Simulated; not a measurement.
## NdSb: relaxation of cell and atoms with PBEsol+U

Crystal: NdSb.

```
CELL_PARAMETERS angstrom
0.00000 3.16900 3.16900
3.16900 0.00000 3.16900
3.16900 3.16900 0.00000
ATOMIC_POSITIONS crystal
Nd 0.00000 0.00000 0.00000
Sb 0.50000 0.50000 0.50000
```

```
Program             : unnamed code
Task                : relaxation of cell and atoms
Functional          : PBEsol
Potentials or basis : all-electron LAPW, scalar-relativistic
Basis error allowed : 0.001 eV/atom
k mesh              : 5 × 5 × 5
Occupations         : fermi-dirac, width 0.05 eV
Spin                : collinear spin, ferromagnetic start
Starting moments    : [3.0, 0.0] μB
Hubbard terms       : Nd f U = 8 eV
```

```json
{
  "Relaxed volume": "31.31 Å³/atom",
  "Relaxed cell": "a = 4.457 Å, b = 4.457 Å, c = 4.457 Å, α = 60.00°, β = 60.00°, γ = 60.00°",
  "Space group after relaxing (to 0.05 Å)": "Fm-3m (No. 225)",
  "Energy gained by relaxing": "538.4 meV/atom",
  "Ionic steps": "10",
  "Pressure after relaxing": "0.0 GPa",
  "Band gap on the k mesh": "none (metal or under the smearing width)",
  "Net moment": "3.01 μB per cell",
  "Absolute moment": "3.10 μB per cell",
  "Site moments": "Nd +3.02; Sb -0.04 μB"
}
```

The path:
| step | energy change (eV) | largest force (eV/Å) | volume (Å³) |
| --- | --- | --- | --- |
| 1 | 0.0000 | 0.0000 | 63.65 |
| 2 | -0.1875 | 0.0000 | 70.40 |
| 3 | -0.1893 | 0.0000 | 69.45 |
| 4 | -0.1893 | 0.0000 | 69.45 |
| 5 | -0.9561 | 0.0000 | 69.45 |
| 6 | -1.0559 | 0.0000 | 60.04 |
| 7 | -1.0760 | 0.0000 | 63.06 |
| 8 | -1.0767 | 0.0000 | 62.62 |
| 9 | -1.0767 | 0.0000 | 62.62 |
| 10 | -1.0767 | 0.0000 | 62.62 |

Final structure:
```
Nd Sb
1.0
     0.00000    3.15179    3.15179
     3.15179    0.00000    3.15179
     3.15179    3.15179    0.00000
Nd Sb
1 1
Cartesian
  0.0000 0.0000 0.0000
  3.1518 3.1518 3.1518
```

Levels at points of the mesh, in eV from the Fermi level:
Spin up:
```
           k point  band 25  band 26  band 27  band 28  band 29  band 30  band 31  band 32  band 33  band 34
(0.00, 0.00, 0.00)    -6.29    -6.29     0.85     0.85     0.85     1.02     1.02     1.02     1.70     1.70
```
Spin down:
```csv
k point,band 22,band 23,band 24,band 25,band 26,band 27,band 28,band 29,band 30,band 31
"(0.00, 0.00, 0.00)",-18.22,-9.34,0.85,0.85,0.85,1.33,1.33,1.33,2.07,2.07
```

It took 4.2 min on 2 threads of Arm Neoverse V2, on a shared host, peak memory 0.61 GiB.

Caveat: the k mesh is thin for a metal, which can move the energy by tens of meV per atom; the magnetic state may not be the lowest; an open f shell can end in a state above the lowest; the electronic state changed during the relaxation; the magnetic or orbital state may not be the lowest; U is the effective U less J, on atomic orbitals that reach past the spheres; spin-orbit coupling is left out, which moves the levels of the heavy elements. The state reached can hang on the start; a lower one may exist.
